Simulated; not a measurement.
Strain response of ScBi

Theory: DFT PBEsol, scalar-relativistic, plane waves, PAW. Settings: 420 eV cutoff, 10×10×8 k-mesh, Gaussian smearing of 0.10 eV, no spin polarisation.

The relaxed crystal:

```xyz
4
Lattice="2.9702 2.9702 0.0000 -2.9702 2.9702 0.0000 0.0000 0.0000 5.9404" Properties=species:S:1:pos:R:3 pbc="T T T"
Sc    0.0000    2.9702    0.0000
Sc    0.0000    0.0000    2.9702
Bi    0.0000    0.0000    0.0000
Bi    0.0000    2.9702    2.9702
```

Deformation: uniaxial strain along c, with the lengths of a and b and the atoms relaxed and the angles held, all within the symmetry that the strain leaves. Energies are extrapolated to zero smearing.

Spin–orbit coupling is left out, which can shift energies with elements as heavy as these.

```tsv
strain (%)	ΔE (meV/atom)	a (Å)	b (Å)	c (Å)
-6.0	54.0	4.234	4.234	5.584
-4.0	21.6	4.223	4.223	5.703
-2.0	4.8	4.212	4.212	5.822
+0.0	0.0	4.200	4.200	5.940
+2.0	4.4	4.189	4.189	6.059
+4.0	15.9	4.179	4.179	6.178
+6.0	32.8	4.169	4.169	6.297
```

What stiffness (1/V) d²E/dε² at zero strain does a cubic fit over all points give?

A cubic fit gives (1/V) d²E/dε² = 148 GPa at zero strain (Young's modulus along this axis, angles held).

How does the free axis a answer a small strain?

Between the innermost points its strain is -0.13 times the applied one.

Wall time of the runs with 4 atoms in the input, where recorded: PBEsol single point, 16 s; PBEsol cell relaxation (6 runs), 44 to 64 s each. They ran on one thread (processor not recorded). Each time covers all that its run computed. The program was a development build.
